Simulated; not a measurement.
# C (P6_3/mmc): a series of runs

The runs below take C through band structure, with RPBE, exchange-only PBE.

The COD entry that gives the cell may itself be a prediction, so a difference from it is no test against experiment.

Program: an electronic-structure code. These are calculated values, not measurements. Logs are shortened: lines on timing, memory, paths and dates and some standing lists are left out, and cuts for length are marked.

### 1 The structure

The structure is hexagonal, space group P6_3/mmc (No. 194). The conventional cell has a = 2.522 Å, b = 2.522 Å, c = 12.356 Å, α = 90.00°, β = 90.00°, γ = 120.00°. C (site symmetry 3m) is surrounded by 4 C at 1.54 Å. C (site symmetry 3m) is surrounded by 4 C at 1.54 Å. C (site symmetry 3m) has 4 C at 1.54 Å as nearest neighbours.

This is a hexagonal form of diamond, not graphite.

### 2 Band structure, RPBE

The input, input.yaml:

```yaml
crystal:
  lattice:
    - [2.5221, 0.0, 0.0]
    - [-1.26105, 2.1842026709, 0.0]
    - [0.0, 0.0, 12.3557]
  atoms:
    - { symbol: C, position: [0.6666666667, 0.3333333333, 0.35417] }
    - { symbol: C, position: [0.3333333333, 0.6666666667, 0.85417] }
    - { symbol: C, position: [0.6666666667, 0.3333333333, 0.14583] }
    - { symbol: C, position: [0.3333333333, 0.6666666667, 0.64583] }
    - { symbol: C, position: [0.6666666667, 0.3333333333, 0.47917] }
    - { symbol: C, position: [0.3333333333, 0.6666666667, 0.97917] }
    - { symbol: C, position: [0.6666666667, 0.3333333333, 0.02083] }
    - { symbol: C, position: [0.3333333333, 0.6666666667, 0.52083] }
    - { symbol: C, position: [0.0, 0.0, 0.8125] }
    - { symbol: C, position: [0.0, 0.0, 0.3125] }
    - { symbol: C, position: [0.0, 0.0, 0.6875] }
    - { symbol: C, position: [0.0, 0.0, 0.1875] }
hamiltonian:
  xc: rpbe
  pseudopotentials: { kind: paw }
kpoints:
  mp_grid: { grid: [12, 12, 3] }
  band_path:
    path:
      - [[0.0, 0.0, 0.0], [0.5, 0.0, 0.0], [0.3333333333, 0.3333333333, 0.0], [0.0, 0.0, 0.0], [0.0, 0.0, 0.5], [0.5, 0.0, 0.5], [0.3333333333, 0.3333333333, 0.5], [0.0, 0.0, 0.5]]
      - [[0.5, 0.0, 0.5], [0.5, 0.0, 0.0]]
      - [[0.3333333333, 0.3333333333, 0.0], [0.3333333333, 0.3333333333, 0.5]]
    npoints: 10
scf:
  occupations: { method: fermi_dirac, width: 0.05 }
  n_extra_bands: 30
output:
  forces: true
  stress: true
  eigenvalues: true
  fatbands: true
```

Potentials or basis: built-in PAW.

On the command line:

```console
$ dft run input.yaml --threads 2 --pin off --max-ram 5120MiB --backend cpu --events-out ev --progress --plain --runs-dir out
```

The program printed:

```text
Warning: RAYON_NUM_THREADS=2 ignored (pool sized by the plan → 2); use --threads N
scf.n_extra_bands = 30 over 24 filled bands (N_el = 48.0): the run solves 54 bands
Engine: dft, aarch64-unknown-linux-gnu
Pseudopotentials: kind: paw
Pseudopotential: C, paw, valence charge 4, recommended cutoff 420 eV (normal), C.paw
Functional definition: RPBE
  parameter kappa = 0.804
  parameter beta = 0.06672455060314922
  exchange = rpbe_x(kappa = kappa, mu = beta*pi^2/3)
  correlation = pbe_c(beta = beta)
Crystal: 12 atoms, lattice volume = 68.065 Å³
Basis set: ecut = 420 eV, 1355 PW (Γ), exchange–correlation on 36×36×180 points (8 copies of the dense FFT grid, shifted against one another)
Bands: 54, of which v1, the nominal top of the filled ones, is band 24 counted from 1 (23 counted from 0)
Symmetry: 24 space group operations
Space group: P63/mmc (ITA 194), of the structure as read, at distance tolerance 4.1e-5 Å
k-points: 38 of 432
Non-local potential: C, projectors of the file, l = 0: 2, l = 1: 2, l = 2: 1
PAW form: soft (Blöchl's): semilocal exchange-correlation on the pseudo side does not see the compensation charge
PAW frozen core: C, regenerated for the run's functional, and the local potential with it (the file was generated under x = pbe(κ = 0.804, μ = 0.2195149727645171), c = pbe(β = 0.06672455060314922))
PAW one-centre angular grid: C, 110 points (default); XC on 64 Gauss nodes
Initial density: superposition of atomic densities (neutral atoms: chi_scale 0, normalization atom), corrected by the library's trained network
Initial wavefunctions: pseudopotential atomic-orbital guess
Functional: x = rpbe, c = pbe(β = 0.06672455060314922)
SCF iter   1: F=—  HF=-3024.477015 eV  |F-HF|=—  |Δ(HF+E_count)|=         —  Δρ=5.03e-3  dr2=6.85e-3  ethr=1.77e-3  ⟨swp⟩=5.4  Hψ=9026  notcnv=0  defer=118
preconditioner: auto → none  [insulator: Δε(μ)=4.383 eV  Ē_g=21.590 eV  σ=0.050 eV  W_gap=1.00  n_scr=10 (ndim 8)  ℏωp=31.2 eV  f_vac=0.000  D(μ)=0.00/eV (n_scr^D=0)  ε∞_Penn≈3.1]
SCF iter   2: F=—  HF=-3024.476453 eV  |F-HF|=—  |Δ(HF+E_count)|=   5.63e-4  Δρ=2.32e-3  dr2=1.07e-3  ethr=1.43e-5  ⟨swp⟩=1.8  Hψ=2949  notcnv=0  defer=574
SCF iter   3: F=—  HF=-3024.476881 eV  |F-HF|=—  |Δ(HF+E_count)|=   4.29e-4  Δρ=3.94e-4  dr2=5.18e-5  ethr=2.23e-6  ⟨swp⟩=2.6  Hψ=2042  notcnv=0  defer=574
SCF iter   4: F=—  HF=-3024.476881 eV  |F-HF|=—  |Δ(HF+E_count)|=   3.37e-8  Δρ=6.72e-5  dr2=1.68e-6  ethr=1.08e-7  ⟨swp⟩=2.1  Hψ=1806  notcnv=0  defer=574
iter 5 did not close the SCF: its close was put off for the readings that it lacked (scf_convergence_deferred on its scf_iter line)
SCF iter   5: F=-3024.476882 eV  HF=-3024.476882 eV  |F-HF|=1.93e-8  |Δ(HF+E_count)|=   1.25e-6  Δρ=5.70e-6  dr2=1.10e-8  ethr=3.50e-9  ⟨swp⟩=2.0  Hψ=2006  notcnv=0  defer=574
SCF iter   6: F=-3024.476882 eV  HF=-3024.476882 eV  |F-HF|=3.41e-10  |Δ(HF+E_count)|=   2.20e-8  Δρ=6.22e-7  dr2=1.07e-10  ethr=2.30e-11  ⟨swp⟩=8.8  Hψ=10668  notcnv=0
SCF 1 converged in 6 iterations: F = -3024.476882 eV  dr2 = 1.07e-10
NSCF: frozen V_eff on 93 k-points
SCF converged after 6 iterations
Free energy (F): -3024.476882 eV
Harris-Foulkes:  -3024.476882 eV  (|F-HF|=3.41e-10)
Internal energy: -3024.476882 eV  (E = F + TS)
E sigma→0 (E₀):  -3024.476882 eV
Fermi energy:    15.682399 eV
--- Per-component energies (eV) ---
  E_band       = 212.188691
  E_kinetic    = 1106.349758
  E_local      = -728.144940  (includes V_loc(G=0)·N_el)
  E_nonlocal   = 312.867995
  E_hartree    = 161.214948
  E_xc         = -585.852962
  E_vxc        = -726.691498  (∫ρ·V_xc dr)
  E_paw        = -1204.011571  (= ΣΔE_a)
  E_vpaw       = -74.622513  (= ΣTr[D̂ρ^β])
  E_aug_tail   = 0.000100  (compensation charges beyond the density's cutoff)
  E_ewald      = -2086.722438
  E_core_change = -0.177773  (= ΣΔE_core)
  E_smearing   = -0.000000  (= −TS)
  E_closure    = 0.000000  (closes the sum)
  Σ components = -3024.476882   (vs F -3024.476882, Δ=0.00e0)
--- Forces (eV/Å), atoms counted from 1 ---
  atom   1  C     -0.00000000    -0.00000000     0.30813648
  atom   2  C     -0.00000000     0.00000000     0.30813648
  atom   3  C     -0.00000000    -0.00000000    -0.30813648
  atom   4  C     -0.00000000     0.00000000    -0.30813648
  atom   5  C     -0.00000000     0.00000000    -0.02665339
  atom   6  C      0.00000000    -0.00000000    -0.02665339
  atom   7  C      0.00000000     0.00000000     0.02665339
  atom   8  C     -0.00000000    -0.00000000     0.02665339
  atom   9  C      0.00000000    -0.00000000     0.32929023
  atom  10  C     -0.00000000     0.00000000     0.32929023
  atom  11  C      0.00000000    -0.00000000    -0.32929023
  atom  12  C     -0.00000000     0.00000000    -0.32929023
  max |Σ_I F_I| component: 5.55e-17 eV/Å
--- Stress (GPa, compression-positive) ---
        5.517013      -0.000000       0.000000
        0.000000       5.517013       0.000000
        0.000000       0.000000      13.643295
  P = ⅓ Tr σ = 8.2258 GPa (82.258 kbar)
--- Band table (eV; the first three rows and the last of 38) ---
  k-point 0: bands = ["-8.1258", "-7.3801", "-7.3347", "-5.1148", "-5.0920", "-2.3418", "0.0199", "4.0161", "4.0594", "9.6369", "9.7123", "10.5543", "10.5543", "11.0049", "11.0049", "11.1616", "11.1616", "12.3956", "12.3956", "12.5394", "12.5394", "13.3799", "13.5307", "13.5307", "18.8428", "18.8428", "19.2100", "19.9201", "19.9201", "20.4308", "20.4308", "20.4977", "21.0518", "21.4093", "21.4807", "21.4807", "21.9582", "22.0526", "22.2172", "22.2172", "22.3601", "22.3601", "26.8496", "27.3544", "27.7670", "28.7024", "30.0069", "30.3331", "32.0942", "32.2439", "33.4985", "33.8742", "34.8433", "34.8433"]
  k-point 1: bands = ["-8.0401", "-7.7839", "-6.7642", "-6.0100", "-4.0683", "-2.9889", "0.8090", "2.3110", "5.8831", "7.7859", "10.6132", "10.6132", "10.7859", "10.7859", "11.4279", "11.4810", "11.4810", "11.9451", "11.9451", "12.8097", "12.9806", "12.9806", "13.3750", "13.3750", "19.0297", "19.0297", "19.4984", "19.4984", "19.5202", "20.1256", "20.8406", "20.8406", "21.2218", "21.2923", "21.2923", "21.3674", "21.9818", "22.0294", "22.2655", "22.2655", "22.3335", "22.3335", "26.9237", "27.1374", "28.0741", "28.4985", "30.1080", "30.2670", "32.1417", "32.2174", "33.5842", "33.7697", "34.9448", "35.0897"]
  k-point 2: bands = ["-7.9550", "-7.2108", "-7.1649", "-4.9504", "-4.9269", "-2.1897", "0.1761", "4.1367", "4.1809", "9.6207", "9.6875", "9.6997", "10.1734", "10.1955", "10.3308", "10.6774", "10.7974", "11.6339", "11.8031", "12.1375", "12.2433", "12.8154", "13.1123", "13.2698", "18.9358", "19.2363", "19.4798", "19.8443", "20.2825", "20.3681", "20.7999", "20.9523", "21.4197", "21.5936", "21.9579", "21.9986", "22.0966", "22.5294", "22.6131", "22.6556", "22.8268", "23.0866", "26.9705", "27.0317", "27.6966", "28.1373", "29.5581", "30.2127", "31.9940", "32.1641", "33.3720", "33.9782", "34.0621", "34.1155"]
  k-point 37: bands = ["-0.9168", "-0.9168", "-0.6946", "-0.6330", "-0.3961", "-0.3961", "1.6208", "1.6208", "1.8297", "2.1885", "2.6273", "2.6273", "4.0064", "4.0064", "4.4365", "5.1582", "5.4166", "5.4166", "7.5998", "7.5998", "7.8774", "8.4690", "8.8119", "8.8119", "19.3452", "19.3452", "20.2011", "21.2501", "21.9910", "21.9910", "24.6262", "24.7369", "24.7369", "25.8750", "25.8750", "25.9233", "26.4470", "26.4470", "27.0336", "27.1292", "27.3784", "27.3784", "27.6136", "27.7895", "27.7895", "28.0282", "28.9968", "28.9968", "29.8105", "29.8105", "30.9263", "31.4830", "32.9725", "32.9725"]
```

It took 9.7 s on 2 threads of Arm Neoverse V2, shared host; peak memory 0.42 GiB.

What came out:

```yaml
Free_energy: -3024.4769 eV
Pressure: 8.2 GPa
Largest_force: 0.329 eV/Å
Band_gap_on_the_k_mesh: 4.39 eV, indirect (least direct gap 5.31 eV)
Band_gap_along_the_path: 4.37 eV, indirect (least direct gap 5.31 eV)
```

Forces in eV/Å, atoms in the order of the input:
```
C    0.000  0.000  0.308
C    0.000  0.000  0.308
C    0.000  0.000 -0.308
C    0.000  0.000 -0.308
C    0.000  0.000 -0.027
C    0.000  0.000 -0.027
C    0.000  0.000  0.027
C    0.000  0.000  0.027
C    0.000  0.000  0.329
C    0.000  0.000  0.329
C    0.000  0.000 -0.329
C    0.000  0.000 -0.329
```

Stress tensor (GPa, compression positive):
```
 5.52  0.00  0.00
 0.00  5.52  0.00
 0.00  0.00 13.64
```

Levels at the corners of the path, in eV from the valence-band top:
```
point  band 21  band 22  band 23  band 24  band 25  band 26  band 27  band 28
    Γ    -0.99    -0.15     0.00     0.00     5.31     5.31     5.68     6.39
    M    -4.08    -4.07    -3.65    -2.90     4.53     5.11     5.27     5.63
    K    -6.05    -4.81    -4.56    -4.56     5.64     5.64     6.27     8.76
    Γ    -0.99    -0.15     0.00     0.00     5.31     5.31     5.68     6.39
    A    -0.33    -0.33    -0.33    -0.33     5.71     5.71     5.71     5.71
    L    -3.78    -3.78    -3.25    -3.25     4.70     4.70     5.90     5.90
    H    -5.34    -5.34    -4.79    -4.79     5.88     5.88     7.13     7.13
    A    -0.33    -0.33    -0.33    -0.33     5.71     5.71     5.71     5.71
    L    -3.78    -3.78    -3.25    -3.25     4.70     4.70     5.90     5.90
    M    -4.08    -4.07    -3.65    -2.90     4.53     5.11     5.27     5.63
    K    -6.05    -4.81    -4.56    -4.56     5.64     5.64     6.27     8.76
    H    -5.34    -5.34    -4.79    -4.79     5.88     5.88     7.13     7.13
```

Caveat: the pressure holds a Pulay correction of +0.9 GPa for the finite cutoff; the PAW data sets come from PBE, with cores solved anew for the run's functional, which leaves a small shift of forces and pressure.

### 3 Band structure, exchange-only PBE

Changes to input.yaml since step 2:

```diff
@@ -19,3 +19,3 @@
 hamiltonian:
-  xc: rpbe
+  xc: { exchange: pbe, correlation: none }
   pseudopotentials: { kind: paw }
@@ -36,2 +36,2 @@
   eigenvalues: true
-  fatbands: true
+  fatbands: false
```

Potentials or basis: built-in PAW.

On the command line:

```console
$ dft run input.yaml --threads 2 --pin off --max-ram 5120MiB --backend cpu --events-out ev --progress --plain --runs-dir out
```

Run time: 6.9 s. Hardware: 2 threads of Arm Neoverse V2, shared host; peak memory 0.41 GiB.

The run converged. Its results:

* Free energy: -2937.1273 eV
* Pressure: 32.2 GPa
* Largest force: 0.329 eV/Å
* Band gap on the k mesh: 4.69 eV, indirect (least direct gap 5.44 eV)
* Band gap along the path: 4.68 eV, indirect (least direct gap 5.44 eV)

Forces on the atoms (eV/Å):
```
C    0.000  0.000  0.329
C    0.000  0.000  0.329
C    0.000  0.000 -0.329
C    0.000  0.000 -0.329
C    0.000  0.000 -0.026
C    0.000  0.000 -0.026
C    0.000  0.000  0.026
C    0.000  0.000  0.026
C    0.000  0.000  0.318
C    0.000  0.000  0.318
C    0.000  0.000 -0.318
C    0.000  0.000 -0.318
```

Stress tensor (GPa, compression positive):
```
29.40  0.00  0.00
 0.00 29.40  0.00
 0.00  0.00 37.75
```

Levels at the corners of the path, in eV from the valence-band top:
```
point  band 21  band 22  band 23  band 24  band 25  band 26  band 27  band 28
    Γ    -0.97    -0.15     0.00     0.00     5.44     5.44     5.80     6.50
    M    -3.99    -3.99    -3.56    -2.85     4.91     5.46     5.63     5.98
    K    -5.90    -4.71    -4.47    -4.47     5.98     5.98     6.61     9.02
    Γ    -0.97    -0.15     0.00     0.00     5.44     5.44     5.80     6.50
    A    -0.32    -0.32    -0.32    -0.32     5.83     5.83     5.83     5.83
    L    -3.70    -3.70    -3.19    -3.19     5.08     5.08     6.23     6.23
    H    -5.21    -5.21    -4.68    -4.68     6.21     6.21     7.44     7.44
    A    -0.32    -0.32    -0.32    -0.32     5.83     5.83     5.83     5.83
    L    -3.70    -3.70    -3.19    -3.19     5.08     5.08     6.23     6.23
    M    -3.99    -3.99    -3.56    -2.85     4.91     5.46     5.63     5.98
    K    -5.90    -4.71    -4.47    -4.47     5.98     5.98     6.61     9.02
    H    -5.21    -5.21    -4.68    -4.68     6.21     6.21     7.44     7.44
```

Caveat: the pressure on the cell as given is tens of GPa; the pressure holds a Pulay correction of +1.1 GPa for the finite cutoff; the PAW data sets come from PBE, with cores solved anew for the run's functional, which leaves a small shift of forces and pressure.
